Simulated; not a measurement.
Structures of Hf3Si2: which is lowest?

Plane-wave DFT with scalar-relativistic PAW potentials, cutoff 420 eV, Γ-centred meshes chosen by cell and gap, Gaussian smearing with energies taken to zero width. Every cell was relaxed (cell and atoms) in a run of its own, within the symmetry of its start. Functional: PBE.

Relaxed structures (starts from databases or built by putting these elements on another compound's sites):
A. P-3m1, 5 atoms in the computed cell, a = 4.025 Å, c = 7.199 Å; sites (symmetry × multiplicity) Hf -3m. × 1 + 3m. × 2, Si 3m. × 2; start: built
B. P4/mbm, 10 atoms in the computed cell, a = 7.034 Å, c = 3.665 Å; sites (symmetry × multiplicity) Hf 4/m.. × 2 + m.2m × 4, Si m.2m × 4; start: database

Problem. Rank them by energy. Could pressure change the order?

Solution.
| structure | group | E − E(lowest) (meV/atom) | V (Å³/atom) | gap on mesh (eV) |
| --- | --- | --- | --- | --- |
| B | P4/mbm | 0.0 | 18.13 | 0.00 |
| A | P-3m1 | 416 | 20.20 | 0.00 |

B is lowest, 416 meV/atom under A. The lowest is also the densest of these, so pressure wouldn't bring one of the others in at first order. Other structures may lie lower than all of these, and vibrations aren't counted.

Spin-orbit coupling is left out, which matters for the bands of heavy elements.

Timing: of two timed runs behind this (PBE cell relaxation; inputs of 5 to 10 atoms), the shorter needed 3.5 min of wall time and the longer 4 min, on 1 to 4 threads of Arm Neoverse V2 or Intel Xeon at 2.7 GHz. Launch command of the longer: `dft run input.yaml --threads 4 --pin off --max-ram 12288MiB --backend cpu --events-out ev --progress --plain --runs-dir out`. The hosts were shared, and the program was a development build.
